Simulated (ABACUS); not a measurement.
A run of ABACUS 3.10.1 is set up as follows.

The input INPUT:

```
INPUT_PARAMETERS
suffix              CsBr
calculation         cell-relax
basis_type          pw
pseudo_dir          ./
latname             sc
symmetry            1
dft_functional      GGA_X_RPW86+GGA_C_PBE
ecutwfc             60
pseudo_rcut         10
nspin               1
nbands              12
ks_solver           dav
smearing_method     fd
smearing_sigma      0.00367493
scf_thr             1e-08
scf_nmax            100
mixing_type         broyden
mixing_beta         0.7
cal_force           1
cal_stress          1
relax_nmax          60
force_thr_ev        0.02
relax_method        cg
out_stru            1
stress_thr          0.2
kpar                4
```

Contents of STRU:

```
ATOMIC_SPECIES
Cs 132.9055 Cs_ONCV_PBE-1.2.upf
Br 79.9040 Br_ONCV_PBE-1.2.upf

LATTICE_CONSTANT
8.1742413144

ATOMIC_POSITIONS
Direct

Cs
0.0
1
0.0000000000 0.0000000000 0.0000000000 1 1 1

Br
0.0
1
0.5000000000 0.5000000000 0.5000000000 1 1 1
```

The input KPT:

```
K_POINTS
0
Gamma
5 5 5 0 0 0
```

Potentials or basis: SG15 ONCV 1.2 PBE, plane waves.

Launch:

```bash
$ OMP_NUM_THREADS=1 mpirun -np 4 abacus > log
```

What does it give for the relaxed volume?

42.61 Å³/atom.

Estimate the relaxed cell.

a = 4.401 Å, b = 4.401 Å, c = 4.401 Å, α = 90.00°, β = 90.00°, γ = 90.00°.

Final structure:
```
Cs Br
1.0
     4.40055    0.00000    0.00000
     0.00000    4.40055    0.00000
     0.00000    0.00000    4.40055
Cs Br
1 1
Direct
  0.00000 0.00000 0.00000
  0.50000 0.50000 0.50000
```

Caveat: the potentials were made for another functional, which shifts forces and pressure.

Run time: the rPW86PBE cell relaxation behind this (2 atoms in its input) needed 6.3 s of wall time on 4 MPI ranks of AMD EPYC 9R14 (Zen 4). The host was shared, so the time is rough.
